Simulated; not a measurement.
Input and command of a calculation (plane waves; scalar-relativistic PAW potentials unless the input names others):

```yaml
crystal:
  lattice:
    - [3.4000262212, 1.963006054, 2.6710746362]
    - [-3.4000262212, 1.963006054, 2.6710746362]
    - [0.0, -3.9260121081, 2.6710746362]
  atoms:
    - { symbol: Si, position: [0.7404069035, 0.2595930965, 0.5], spin: 2.0 }
    - { symbol: Si, position: [0.5, 0.7404069035, 0.2595930965] }
    - { symbol: Si, position: [0.2595930965, 0.5, 0.7404069035] }
    - { symbol: O, position: [0.2730220304, 0.7269779696, 0.5] }
    - { symbol: O, position: [0.5, 0.2730220304, 0.7269779696] }
    - { symbol: O, position: [0.7269779696, 0.5, 0.2730220304] }
    - { symbol: O, position: [0.0, 0.2860467139, 0.7139532861] }
    - { symbol: O, position: [0.7139532861, 0.0, 0.2860467139] }
    - { symbol: O, position: [0.2860467139, 0.7139532861, 0.0] }
basis:
  ecutwfc: 500
kpoints:
  mp_grid: { grid: [6, 6, 6] }
hamiltonian:
  xc: r2scan
scf:
  occupations: { method: gaussian, width: 0.02 }
  max_iter: 60
output:
  forces: true
  eigenvalues: true
  stress: true
```

```bash
dft run input.yaml --threads 2 --pin off --max-ram 5120MiB --backend cpu --events-out ev --progress --plain --runs-dir out
```

Question: What is wrong with this input?

Answer: The program refuses it, because of a moment without spin polarisation (crystal.atoms[0].spin: not typed → 2.0). Without that key it is accepted.

Abridged log:
```
Error: inconsistent input (magnetization.spin_polarized): false but per-atom `spin:`, `per_species`, `initial_magnetization`, `magnetic_field`, or `spin_locking` is set
```